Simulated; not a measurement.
# Structures of NiP$_{2}$: which is lowest?

Plane-wave DFT with scalar-relativistic PAW potentials, cutoff 420 eV, Γ-centred meshes chosen by cell and gap, Gaussian smearing with energies taken to zero width. Every cell was relaxed (cell and atoms) in a run of its own, within the symmetry of its start. Functional: PBEsol.

Relaxed structures (starts from databases or built by putting these elements on another compound's sites):
A. C2/c, 6 atoms in the computed cell, a = 6.326 Å, b = 5.565 Å, c = 5.576 Å, β = 119.7°; sites (symmetry × multiplicity) Ni -1 × 4, P 1 × 8; start: database
B. C2/m, 6 atoms in the computed cell, a = 10.357 Å, b = 3.111 Å, c = 4.643 Å, β = 98.6°; sites (symmetry × multiplicity) P m × 4 + m × 4, Ni m × 4; start: built

Problem. Rank them by energy. Could pressure change the order?

Solution.
```tsv
structure	group	E − E(lowest) (meV/atom)	V (Å³/atom)	gap on mesh (eV)
A	C2/c	0.0	14.21	0.27
B	C2/m	160	12.33	0.00
```

A is lowest, 160 meV/atom under B. B is denser by 1.88 Å³/atom, so pressure favours it: ΔE/ΔV, with ΔE in eV and 1 eV/Å³ = 160.2 GPa, gives about 14 GPa for equal enthalpy if both cells were rigid, a rough figure since the two compress differently. Other structures may lie lower than all of these, and vibrations aren't counted.

Spin polarisation was left out, and a magnetic state may lie lower.

Of two timed runs behind this (PBEsol cell relaxation; inputs of 6 atoms), the shorter needed 2 min of wall time and the longer 6.2 min, on one thread of Arm Neoverse V1 (where recorded). Launch command: `dft run input.yaml --threads 1 --pin off --max-ram 2560MiB --backend cpu --events-out ev --progress --plain --runs-dir out`. Some hosts were shared, and the program was a development build.
